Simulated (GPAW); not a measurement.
The system is Fe.

```xyz
1
Lattice="-1.4430 1.4430 1.4430 1.4430 -1.4430 1.4430 1.4430 1.4430 -1.4430" Properties=species:S:1:pos:R:3 pbc="T T T"
Fe    0.0000    0.0000    0.0000
```

| Property | Result |
| --- | --- |
| Program | GPAW 26.7.0 |
| Task | relaxation of cell and atoms |
| Functional | PBEsol |
| Dispersion | D3(BJ) |
| Potentials or basis | PAW data sets generated in the run's folder for this functional |
| Cutoff | 600 eV |
| Basis | pw |
| k mesh | 13 × 13 × 13 |
| Occupations | fermi-dirac, width 0.05 eV |
| Spin | collinear spin, ferromagnetic start |
| Starting moments | [3.0] μB |

At the start: pressure -20.1 GPa; volume 12.02 Å³/atom.

Problem. Where does the relaxation end?

Solution. Over 4 steps the energy falls by 95.3 meV/atom and the volume is 10.71 Å³/atom (-10.9 %); space group Im-3m (No. 229, to 0.05 Å); moment 2.04 μB per cell.

The path:
```
step  energy change (eV)  largest force (eV/Å)  pressure (GPa)  volume (Å³)
   1              0.0000                0.0000          -20.15        12.02
   2             -0.0755                0.0000          -10.93        11.26
   3             -0.0934                0.0000            3.80        10.53
   4             -0.0953                0.0000           -0.28        10.71
```

Final structure:
```cif
data_structure
_symmetry_space_group_name_H-M 'P 1'
_symmetry_Int_Tables_number 1
_cell_length_a 2.4051
_cell_length_b 2.4051
_cell_length_c 2.4051
_cell_angle_alpha 109.471
_cell_angle_beta 109.471
_cell_angle_gamma 109.471
_cell_volume 10.71
loop_
_atom_site_label
_atom_site_type_symbol
_atom_site_fract_x
_atom_site_fract_y
_atom_site_fract_z
_atom_site_occupancy
Fe1 Fe 0.00000 0.00000 0.00000 1
```

Caveat: each step starts from the last one's moments, so a moment once lost doesn't come back; the real-space grid changes only in steps as the cell moves; pairwise dispersion overbinds metals, which lowers pressure and volume.

Cost: the PBEsol+D3(BJ) cell relaxation behind this took 62 s of wall time on one thread of Arm Neoverse V2. The host was shared with other jobs.
